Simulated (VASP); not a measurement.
Input of a VASP 6.6.1 run:

File INCAR:

```
  ALGO = Fast
  DIPOL = 0.5 0.5 0.503
  EDIFF = 1E-6
  ENCUT = 520
  GGA = PS
  IDIPOL = 3
  ISIF = 2
  ISMEAR = 0
  LASPH = True
  LCHARG = False
  LDIPOL = True
  LREAL = False
  LWAVE = False
  NBANDS = 28
  NELM = 100
  PREC = Accurate
  SIGMA = 0.1
```

KPOINTS

```
k-points
0
Gamma
  10 10 1
```

File POSCAR:

```
Zr3B
1.0
    3.0493229545      0.0000000000      0.0000000000
   -1.0164409848      2.8749292522      0.0000000000
    0.0000000000      0.0000000000     23.9795235330
Zr B
3 1
Direct
    0.5000000000      0.5000000000      0.3544690948
    0.0000000000      0.0000000000      0.4531665629
    0.5000000000      0.5000000000      0.5541440307
    0.5000000000      0.5000000000      0.6501883459
```

Potentials or basis: VASP PAW PBE potentials, release 64 (Zr_sv, B).

The run is started by

```sh
$ cat potpaw_PBE.64/Zr_sv/POTCAR potpaw_PBE.64/B/POTCAR > POTCAR
$ mpirun -np 1 vasp_std > vasp.out
```

(1) Predict the band gap on the k mesh.

(2) Estimate the largest force.

Answers

(1) none (metal or under the smearing width).

(2) 0.009 eV/Å.

Caveat: the PAW data sets were made with another functional, which shifts forces and pressure a little.

The PBEsol single point behind this (4 atoms in its input) took 4.8 min (wall time) on one MPI rank of Intel Xeon Platinum 8488C (Sapphire Rapids). The host was shared, so the time is rough.
